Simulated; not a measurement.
## CaF2 (Fluorite) under changes of volume

One of the cells (13.579 Å³/atom); the others are scaled copies at fixed shape and fractional positions:

```
Ca F
1.0
     0.00000    2.73100    2.73100
     2.73100    0.00000    2.73100
     2.73100    2.73100    0.00000
Ca F
1 2
Direct
  0.00000 0.00000 0.00000
  0.75000 0.75000 0.75000
  0.25000 0.25000 0.25000
```

| Quantity | Value |
| --- | --- |
| Program | unnamed code |
| Functional | PBEsol |
| Potentials or basis | all-electron LAPW, scalar-relativistic |
| Cutoff | 240 eV (chosen from the basis error) |
| Basis error allowed | 0.002 eV/atom |
| k mesh | 8 × 8 × 8 |
| Occupations | fermi-dirac, width 0.05 eV |
| Spin | no spin polarisation |

| volume (Å³/atom) | energy over the lowest point (meV/atom) | pressure (GPa) | gap on the mesh (eV) |
| --- | --- | --- | --- |
| 12.764 | 5.62 | 3.7 | 7.47 |
| 13.036 | 1.17 | 1.6 | 7.34 |
| 13.308 | 0.00 | -0.2 | 7.22 |
| 13.579 | 1.82 | -1.9 | 7.11 |
| 13.851 | 6.28 | -3.4 | 6.99 |
| 14.122 | 13.09 | -4.7 | 6.88 |
| 14.394 | ? | ? | ? |

**Question.** What does the run at 14.394 Å³/atom give?

**Answer.** Energy over the lowest point 22.01 meV/atom; pressure -5.8 GPa; gap on the mesh 6.78 eV.

Worked out: A Birch-Murnaghan fit of order 3 (a polynomial in V^(-2/3)) to the other rows has its minimum at 13.27 Å³/atom with B0 = V·E''(V) = 86 GPa and B' = 4.4. It gives 22.06 meV/atom at 14.394 Å³/atom, against the run's 22.01, and -dE/dV = -5.9 GPa, against -5.8. A straight line through the other rows of the gap, of slope -5.81 eV per unit of ln V, extrapolates to 6.77 eV, against the run's 6.78.

Energies are extrapolated to zero smearing.

A mesh can miss the band edges.

Cost: 7 timed runs behind this (PBEsol single point; inputs of 3 atoms) took 4.7 to 6.1 s of wall time each (median 5.1 s), on 2 threads of AMD EPYC 7R43 (Zen 3). Launch command: `dft run input.yaml --threads 2 --pin off --max-ram 6144MiB --backend cpu --events-out ev --progress --plain --runs-dir out`. The hosts were shared with other jobs. The program was a development build.
